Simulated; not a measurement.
## GaIr under changes of volume

One of the cells (13.554 Å³/atom); the others are scaled copies at fixed shape and fractional positions:

```
Ir Ga
1.0
     3.00400    0.00000    0.00000
     0.00000    3.00400    0.00000
     0.00000    0.00000    3.00400
Ir Ga
1 1
Cartesian
  1.5020 1.5020 1.5020
  0.0000 0.0000 0.0000
```

```yaml
Program: an electronic-structure code
Functional: PBE
Potentials_or_basis: built-in PAW
Cutoff: "420 eV (not typed: the program's choice for these potentials)"
k_mesh: 9 × 9 × 9
Occupations: fermi-dirac, width 0.05 eV
Spin: no spin polarisation
```

```csv
volume (Å³/atom),energy over the lowest point (meV/atom),pressure (GPa)
12.741,140.95,32.8
13.012,91.88,25.4
13.283,?,?
13.554,27.85,12.9
13.825,10.48,7.7
14.096,1.49,3.0
14.367,0.00,-1.2
```

Task: What does the run at 13.283 Å³/atom give?

Result: Energy over the lowest point 54.60 meV/atom; pressure 18.8 GPa.

Worked out: A Birch-Murnaghan fit of order 3 (a polynomial in V^(-2/3)) to the other rows has its minimum at 14.29 Å³/atom with B0 = V·E''(V) = 215 GPa and B' = 4.9. It gives 54.61 meV/atom at 13.283 Å³/atom, against the run's 54.60, and -dE/dV = 18.8 GPa, against 18.8.

Energies are extrapolated to zero smearing.

Time and hardware: 7 timed runs behind this (PBE single point; inputs of 2 atoms) took 0.54 to 0.8 s of wall time each (median 0.62 s), on 2 threads of AMD EPYC 7R43 (Zen 3). Launch command: `dft run input.yaml --threads 2 --pin off --max-ram 5120MiB --backend cpu --events-out ev --progress --plain --runs-dir out`. The hosts were shared, and the program was a development build.
